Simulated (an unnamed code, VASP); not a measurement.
## BP: VASP beside the unnamed code

```xyz
4
Lattice="3.1341 0.0000 0.0000 -1.5670 2.7142 0.0000 0.0000 0.0000 5.1985" Properties=species:S:1:pos:R:3 pbc="T T T"
B     1.5670    0.9047    2.6018
B     0.0000    1.8095    0.0025
P     1.5670    0.9047    4.5462
P     0.0000    1.8095    1.9469
```

Alike in both runs: task relaxation of shape and atoms at fixed volume; functional PBE; k mesh 12 × 12 × 6; occupations gaussian, width 0.02 eV; no spin polarisation.

|  | VASP | unnamed code |
| --- | --- | --- |
| version | VASP 6.6.1 | unnamed code |
| potentials or method | VASP PAW PBE potentials, release 64 (B, P) | scalar-relativistic, plane waves, PAW |
| plane-wave cutoff (eV) | 600 | 420 |
| valence electrons in the cell | 16 | 16 |

```csv
,VASP,unnamed code,unnamed code less VASP
"gap on the k mesh at the Fermi level, each at its own relaxed structure (eV)",0.77,0.78,+0.010
relaxed volume (Å³/atom),11.06,11.06,0.000
relaxed cell length with the largest relative difference (Å),5.199,5.200,+0.0008
```

A k mesh can miss the band edges.

Time and hardware:

|  | VASP | unnamed code |
| --- | --- | --- |
| wall time | not given | 7.9 s |
| run on | 1 core | 1 thread |
| processor | Intel Xeon 6975P-C (Granite Rapids) | AMD EPYC 9R45 (Zen 5) |
| launch command | `mpirun -np 1 vasp_std > vasp.out` | `dft run input.yaml --threads 1 --pin off --max-ram 2560MiB --backend cpu --events-out ev --progress --plain --runs-dir out` |

Each time is that of a single run on a host shared with other jobs, which can slow it. The unnamed code's time covers its whole relaxation, of 4 steps. The unnamed code was a development build.
